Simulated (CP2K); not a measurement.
# Cu (Fm-3m) in CP2K: settings compared, part 2 of 2

CP2K 2026.2. Earlier steps stand in the parts before.

### Step 5. Band structure, r2SCAN

cu_bands.inp reads:

```
&GLOBAL
  PROJECT cu_bands
  RUN_TYPE ENERGY_FORCE
  PRINT_LEVEL LOW
&END GLOBAL
&FORCE_EVAL
  METHOD QS
  STRESS_TENSOR ANALYTICAL
  &DFT
    BASIS_SET_FILE_NAME BASIS_MOLOPT_UZH
    POTENTIAL_FILE_NAME POTENTIAL_UZH
    &MGRID
      CUTOFF 675
      REL_CUTOFF 60
      NGRIDS 4
    &END MGRID
    &QS
      METHOD GPW
      EPS_DEFAULT 1.0E-9
    &END QS
    &KPOINTS
      SCHEME MONKHORST-PACK 13 13 13
      GAMMA_CENTERED T
      SYMMETRY T
      SYMMETRY_BACKEND SPGLIB
    &END KPOINTS
    &SCF
      SCF_GUESS ATOMIC
      EPS_SCF 1.0E-6
      MAX_SCF 100
      ADDED_MOS 11
      CHOLESKY OFF
      EPS_EIGVAL 1.0E-7
      &DIAGONALIZATION ON
        ALGORITHM STANDARD
      &END DIAGONALIZATION
      &MIXING ON
        METHOD BROYDEN_MIXING
        ALPHA 0.4
        BETA 1.5
        NBUFFER 8
      &END MIXING
      &SMEAR ON
        METHOD FERMI_DIRAC
        ELECTRONIC_TEMPERATURE 580.23
      &END SMEAR
    &END SCF
    &XC
      &XC_FUNCTIONAL
        &MGGA_X_R2SCAN
        &END MGGA_X_R2SCAN
        &MGGA_C_R2SCAN
        &END MGGA_C_R2SCAN
      &END XC_FUNCTIONAL
    &END XC
    &PRINT
      &KPOINTS ON
      &END KPOINTS
      &MULLIKEN ON
      &END MULLIKEN
      &MO ON
        ENERGIES T
        OCCUPATION_NUMBERS T
        &EACH
          QS_SCF 0
        &END EACH
        ADD_LAST NUMERIC
      &END MO
      &BAND_STRUCTURE
        FILE_NAME bands.bs
        ADDED_MOS 2
        &KPOINT_SET
          UNITS B_VECTOR
          NPOINTS 10
          SPECIAL_POINT GAMMA 0.00000000 0.00000000 0.00000000
          SPECIAL_POINT X 0.50000000 0.00000000 0.50000000
          SPECIAL_POINT W 0.50000000 0.25000000 0.75000000
          SPECIAL_POINT K 0.37500000 0.37500000 0.75000000
          SPECIAL_POINT GAMMA 0.00000000 0.00000000 0.00000000
          SPECIAL_POINT L 0.50000000 0.50000000 0.50000000
          SPECIAL_POINT U 0.62500000 0.25000000 0.62500000
          SPECIAL_POINT W 0.50000000 0.25000000 0.75000000
          SPECIAL_POINT L 0.50000000 0.50000000 0.50000000
          SPECIAL_POINT K 0.37500000 0.37500000 0.75000000
        &END KPOINT_SET
        &KPOINT_SET
          UNITS B_VECTOR
          NPOINTS 10
          SPECIAL_POINT U 0.62500000 0.25000000 0.62500000
          SPECIAL_POINT X 0.50000000 0.00000000 0.50000000
        &END KPOINT_SET
      &END BAND_STRUCTURE
    &END PRINT
  &END DFT
  &SUBSYS
    &CELL
      ABC 2.5561910140 2.5561910140 2.5561910140
      ALPHA_BETA_GAMMA 59.9999999998 59.9999999996 59.9999999994
      PERIODIC XYZ
    &END CELL
    &COORD
      SCALED
      Cu  0.0000000000 0.0000000000 0.0000000000
    &END COORD
    &KIND Cu
      BASIS_SET TZVP-MOLOPT-SCAN-GTH-q11
      POTENTIAL GTH-SCAN-q11
    &END KIND
    &PRINT
      &ATOMIC_COORDINATES ON
      &END ATOMIC_COORDINATES
      &CELL ON
      &END CELL
    &END PRINT
  &END SUBSYS
  &PRINT
    &FORCES ON
    &END FORCES
    &STRESS_TENSOR ON
    &END STRESS_TENSOR
  &END PRINT
&END FORCE_EVAL
```

Potentials or basis: POTENTIAL_UZH Cu GTH-SCAN-q11; TZVP-MOLOPT-SCAN-GTH basis.

On the command line:

```console
$ OMP_NUM_THREADS=2 cp2k.psmp -i cu_bands.inp -o cu_bands.out
```

cu_bands.out:

```text

 CP2K| version string:                                       CP2K version 2026.2
 CP2K| Input file name                                              cu_bands.inp

 GLOBAL| Force Environment number                                              1
 GLOBAL| Basis set file name                                    BASIS_MOLOPT_UZH
 GLOBAL| Potential file name                                       POTENTIAL_UZH
 GLOBAL| MM Potential file name                                     MM_POTENTIAL
 GLOBAL| Coordinate file name                                      __STD_INPUT__
 GLOBAL| Method name                                                        CP2K
 GLOBAL| Project name                                                   cu_bands
 GLOBAL| Run type                                                   ENERGY_FORCE
 GLOBAL| FFT library                                                       FFTW3
[... 8 lines left out ...]
 GLOBAL| CPU model name                                                  UNKNOWN

 CELL| Volume [angstrom^3]:                                            11.810408
 CELL| Vector a [angstrom]:       2.556     0.000     0.000   |a| =     2.556191
[... 515 lines left out ...]
 KPOINTS| Special point     9           L     0.500000     0.500000     0.500000
 KPOINTS| Special point    10           K     0.375000     0.375000     0.750000
 KPOINTS| Number of k-points in set    2                                      11
 KPOINTS| In units of b-vector [2pi/Bohr]
 KPOINTS| Special point     1           U     0.625000     0.250000     0.625000
 KPOINTS| Special point     2           X     0.500000     0.000000     0.500000

 ENERGY| Total FORCE_EVAL ( QS ) energy [hartree]            -47.462628422942799

 FORCES| Atomic forces [hartree/bohr]
 FORCES|   Atom     x               y               z               |f|
 FORCES|      1 -8.10152670E-15 -5.25456998E-15 -6.81180860E-15   1.18171899E-14
 FORCES| Sum    -8.10152670E-15 -5.25456998E-15 -6.81180860E-15
 FORCES| Total atomic force                                       1.18171899E-14

 STRESS| Analytical stress tensor [bar]
 STRESS|                        x                   y                   z
 STRESS|      x       -4.92496368758E+04   1.28681164331E+01   9.07649153756E+00
 STRESS|      y        1.28681164331E+01  -4.92906286189E+04   1.62011029129E+01
 STRESS|      z        9.07649153756E+00   1.62011029129E+01  -4.92638073132E+04
 STRESS| 1/3 Trace                                            -4.92680242693E+04
 STRESS| Determinant                                          -1.19590111606E+14

 STRESS| Eigenvectors and eigenvalues of the analytical stress tensor [bar]
 STRESS|                        1                   2                   3
 STRESS| Eigenvalues  -4.92995764823E+04  -4.92662912407E+04  -4.92382050849E+04
 STRESS|      x          -0.167893600729     -0.587734055694      0.791441986890
 STRESS|      y           0.913303596484      0.209457789200      0.349290674358
 STRESS|      z          -0.371063713511      0.781470482054      0.501613004412
```

Hardware: 2 threads of Arm Neoverse V1, shared host.

Results:

* Free energy: -1291.5238 eV
* Pressure: -4.9 GPa
* Band gap on the k mesh: none (metal or under the smearing width)

Levels at the corners of the path, in eV from the Fermi level:
```tsv
point	band 2	band 3	band 4	band 5	band 6	band 7	band 8	band 9
Γ	-3.13	-3.13	-3.13	-2.42	-2.42	24.86	25.60	25.60
X	-4.63	-1.85	-1.50	-1.50	1.15	7.34	13.24	13.24
W	-3.73	-3.73	-2.47	-1.50	6.22	6.22	8.56	8.88
K	-4.31	-2.93	-2.29	-1.71	4.25	5.75	8.02	15.43
Γ	-3.13	-3.13	-3.13	-2.42	-2.42	24.86	25.60	25.60
L	-3.26	-3.26	-1.72	-1.72	-1.44	3.81	22.22	22.22
U	-4.31	-2.93	-2.29	-1.71	4.25	5.75	8.02	15.43
W	-3.73	-3.73	-2.47	-1.50	6.22	6.22	8.56	8.88
L	-3.26	-3.26	-1.72	-1.72	-1.44	3.81	22.22	22.22
K	-4.31	-2.93	-2.29	-1.71	4.25	5.75	8.02	15.43
U	-4.31	-2.93	-2.29	-1.71	4.25	5.75	8.02	15.43
X	-4.63	-1.85	-1.50	-1.50	1.15	7.34	13.24	13.24
```

Caveat: the basis of atomic orbitals isn't converged, which shifts pressures, moduli and gaps.

### Step 6. Overview

| level | potentials or basis | smearing | EPS_DEFAULT | NGRIDS | basis sets | potentials | points a segment of the path (NPOINTS) | gap on the mesh (eV) | pressure (GPa) |
| --- | --- | --- | --- | --- | --- | --- | --- | --- | --- |
| PBE | POTENTIAL_UZH Cu GTH-PBE-q11; TZVP-MOLOPT-PBE-GTH basis | fermi-dirac 0.0259 eV | 1.0E-9 | 5 | Cu TZVP-MOLOPT-PBE-GTH-q11 | Cu GTH-PBE-q11 of POTENTIAL_UZH | 10 | none | 3.4 |
| LDA | GTH_POTENTIALS Cu GTH-PADE-q11; TZVP-MOLOPT-PBE-GTH basis | fermi-dirac 0.0259 eV | 1.0E-10 | 4 | Cu TZVP-MOLOPT-PBE-GTH-q11 | Cu GTH-PADE-q11 of GTH_POTENTIALS | 10 | none | -10.1 |
| PBEsol | POTENTIAL_UZH Cu GTH-PBE-q11; TZVP-MOLOPT-PBE-GTH basis | fermi-dirac 0.05 eV | 1.0E-10 | 4 | Cu TZVP-MOLOPT-PBE-GTH-q11 | Cu GTH-PBE-q11 of POTENTIAL_UZH | 6 | none | -4.8 |
| r2SCAN | POTENTIAL_UZH Cu GTH-SCAN-q11; TZVP-MOLOPT-SCAN-GTH basis | fermi-dirac 0.05 eV | 1.0E-9 | 4 | Cu TZVP-MOLOPT-SCAN-GTH-q11 | Cu GTH-SCAN-q11 of POTENTIAL_UZH | 10 | none | -4.9 |

Alike in all rows: task band structure; no spin polarisation; cell as given; k mesh 13 × 13 × 13.

Caveats: the basis of atomic orbitals isn't converged, which shifts pressures, moduli and gaps; the potentials were made for another functional, which shifts forces and pressure (some runs).

Absolute energies hang on the potentials; compare differences alone.
